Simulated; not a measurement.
CaFe₂P₂: a run of the program with trial settings.

```yaml
crystal:
  lattice:
    - [-1.9275, 1.9275, 4.9925]
    - [1.9275, -1.9275, 4.9925]
    - [1.9275, 1.9275, -4.9925]
  atoms:
    - { symbol: Ca, position: [0.0, 0.0, 0.0] }
    - { symbol: Fe, position: [0.75, 0.25, 0.5] }
    - { symbol: Fe, position: [0.25, 0.75, 0.5] }
    - { symbol: P, position: [0.3643, 0.3643, 0.0] }
    - { symbol: P, position: [0.6357, 0.6357, 0.0] }
basis:
  ecutwfc: 270
  ecutrho_ratio: 5
kpoints:
  mp_grid: { kspacing: 0.83 }
hamiltonian:
  xc: pbe
scf:
  occupations: { method: gaussian, width: 0.1 }
output:
  forces: true
  stress: true
  eigenvalues: true
```

Command:

```bash
dft run input.yaml --threads 1 --pin off --max-ram 1331MiB --backend cpu --events-out ev --progress --plain --runs-dir out
```

From the log (HF is the Harris–Foulkes energy, dr2 the density residual in eV):

```text
Warning: basis.ecutwfc = 270 eV is below the records' recommended 420 eV, and the density's cutoff is lower with it unless basis.ecutrho_ratio is high enough to keep the records' density cutoff: compare with a run at a higher cutoff
Warning: basis.ecutrho_ratio = 5 (ecutrho = 1350 eV) is below the records' recommended 1680 eV
basis.fft_grid_basis auto: the FFT boxes are laid along the combinations [[1, 0, 1], [0, 1, 1], [0, 0, 1]] of the cell's own vectors, 3.855, 3.855 and 5.688 Å long. The dense box has 24×24×36 points. Along the cell's own vectors, as sized, it would have 36×36×36, 2.25 times as many. Of the 16 symmetry operations that the crystal satisfies within crystal.symmetry.tolerance (time reversal apart …
Pseudopotential: Ca, paw, valence charge 10, recommended cutoff 420 eV (normal)
Pseudopotential: Fe, paw, valence charge 16, recommended cutoff 420 eV (normal)
Pseudopotential: P, paw, valence charge 5, recommended cutoff 420 eV (normal)
Crystal: 5 atoms, lattice volume = 74.194 Å³
Basis set: ecut = 270 eV, 777 PW (Γ), FFT grids on a1+a3, a2+a3, a3, exchange–correlation on 48×48×72 points (8 copies of the dense FFT grid, shifted against one another)
Bands: 32, of which v1, the nominal top of the filled ones, is band 26 counted from 1 (25 counted from 0)
Symmetry: 16 space group operations
Space group: I4/mmm (ITA 139), of the structure as read, at distance tolerance 4.2e-5 Å
k-points: 6 of 27
Initial density: superposition of atomic densities, corrected by the library's trained network
SCF iter   1: HF=-12290.502126 eV  Δρ=1.20e-2  dr2=2.46e-2
SCF iter   2: HF=-12290.418563 eV  Δρ=1.10e-2  dr2=7.25e-2
SCF iter   3: HF=-12290.395841 eV  Δρ=4.08e-3  dr2=1.00e-2
SCF iter   4: HF=-12290.392791 eV  Δρ=7.75e-4  dr2=5.02e-4
automatic band count: iteration 4 solves 31 bands in place of 32: the levels show a gap, and the empty bands left out lie too high to hold charge; the band table lists the bands solved (type scf.n_extra_bands for more)
SCF iter   5: HF=-12290.392769 eV  Δρ=1.93e-4  dr2=2.64e-5
SCF iter   6: HF=-12290.392744 eV  Δρ=4.14e-5  dr2=7.27e-7
SCF iter   7: F=-12290.392744 eV  HF=-12290.392744 eV  Δρ=9.34e-6  dr2=3.34e-8
SCF 1 converged in 7 iterations: F = -12290.392744 eV  dr2 = 3.34e-8
SCF converged after 7 iterations
Free energy (F): -12290.392744 eV
E sigma→0 (E₀):  -12290.389077 eV
Entropy (-TS):   -0.007334 eV (-1.467 meV/atom)
Fermi energy:    13.059611 eV
--- Forces (eV/Å), atoms counted from 1 ---
  atom   1  Ca    -0.00000000     0.00000000     0.00000000
  atom   2  Fe    -0.00000000    -0.00000000     0.00000000
  atom   3  Fe     0.00000000     0.00000000     0.00000000
  atom   4  P      0.00000000    -0.00000000    -0.63337972
  atom   5  P      0.00000000     0.00000000     0.63337972
--- Stress (GPa, compression-positive) ---
       -2.762502       0.000000      -0.000000
        0.000000      -2.762502       0.000000
       -0.000000       0.000000      -3.094230
  P = ⅓ Tr σ = -2.8731 GPa (-28.731 kbar)
```

The inputs are trials, many of them unsound on purpose. Their numbers show the effect of the settings and aren't properties of the material.

Of two timed runs behind this (PBE single point; inputs of 5 atoms), the shorter took 2.4 s of wall time and the longer 44 s, on one thread (processor not recorded). The program was a development build.
